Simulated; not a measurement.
**B on an Al site in AlN, calculated**

Computed with a plane-wave PAW code (scalar-relativistic, PAW set soft_2): PBE, no spin polarisation, 420 eV cutoff, k-mesh 2×2×2 shifted by half a step.

The relaxed host crystal (Kohn–Sham gap 4.03 eV):

```
Al N
1.0
     3.13020    0.00000    0.00000
    -1.56510    2.71084    0.00000
     0.00000    0.00000    5.01802
Al N
2 2
Cartesian
  1.5651 0.9036 2.5052
  0.0000 1.8072 5.0142
  1.5651 0.9036 4.4197
  0.0000 1.8072 1.9107
```

Supercell of 36 atoms, rows of the matrix [[-2,-1,1],[1,-1,1],[1,2,1]] times the cell vectors; B on an Al site at (0.667, 0.333, 0.499) in fractions of the cell above. Atoms are relaxed at the host's cell.

Distances from the B atom (Å), by shell of the perfect crystal:

```csv
shell,perfect crystal,"relaxed, charge 0"
4 N,1.91,1.69 (1.66 to 1.70)
6 Al,3.09,3.03 (3.00 to 3.07)
1 N,3.10,3.18
6 Al,3.13,3.09
```

| charge | gap of the cell on the mesh (eV) | carriers |
| --- | --- | --- |
| 0 | 4.77 | none in the bands |

On this mesh the host's own supercell has a gap of 5.22 eV.

Formation energy of the neutral defect: 2.35 eV, taking atoms from and to the elements' standard states (no corrections for gases), so it belongs to those chemical potentials alone.

Relaxed cell at charge 0:

```
AlN B_Al charge 0
1.0
    -4.6953   -2.7108    5.0180
     4.6953   -2.7108    5.0180
     0.0000    5.4217    5.0180
B Al N
1 17 18
Direct
  0.6140 0.6140 0.2807
  0.6091 0.2830 0.6080
  0.2830 0.9414 0.2757
  0.9414 0.2830 0.2757
  0.2830 0.6091 0.6080
  0.6091 0.9414 0.9496
  0.2769 0.2769 0.9435
  0.9443 0.9443 0.6110
  0.9414 0.6091 0.9496
  0.8839 0.5541 0.5506
  0.8882 0.2220 0.8887
  0.5541 0.8839 0.5506
  0.2220 0.2220 0.5549
  0.5554 0.5554 0.8971
  0.8839 0.8839 0.2208
  0.5554 0.2304 0.2220
  0.2220 0.8882 0.8887
  0.2304 0.5554 0.2220
  0.7241 0.7241 0.3908
  0.7367 0.4062 0.7402
  0.4062 0.0735 0.4034
  0.0735 0.4062 0.4034
  0.4062 0.7367 0.7402
  0.7367 0.0735 0.0729
  0.4029 0.4029 0.0695
  0.0711 0.0711 0.7378
  0.0735 0.7367 0.0729
  0.6754 0.3794 0.3420
  0.6817 0.0137 0.6804
  0.3794 0.6754 0.3420
  0.0137 0.0137 0.3484
  0.3484 0.3484 0.6823
  0.6754 0.6754 0.0460
  0.3484 0.0156 0.0150
  0.0137 0.6817 0.6804
  0.0156 0.3484 0.0150
```

Caveats: semilocal functionals make gaps too small, which shifts levels too; small supercell, so energies and levels can be off by tenths of an eV; the atoms kept the symmetry of the start, so a distorted state could lie lower.

Time and hardware: 4 of the runs behind this (inputs of 4 to 36 atoms) took 1.1 to 17 s of wall time each, on 8 threads of Arm Neoverse V1. Among them: PBE cell relaxation (4 atoms), 1.7 s; PBE single point (36 atoms), 2.3 s; PBE relaxation (36 atoms), 17 s. Launch command: `dft run input.yaml --threads 8 --pin off --max-ram 16384MiB --backend cpu --events-out ev --progress --plain --runs-dir out`. Each time covers all that its run computed. The machines were shared with other jobs. The program was a development build.
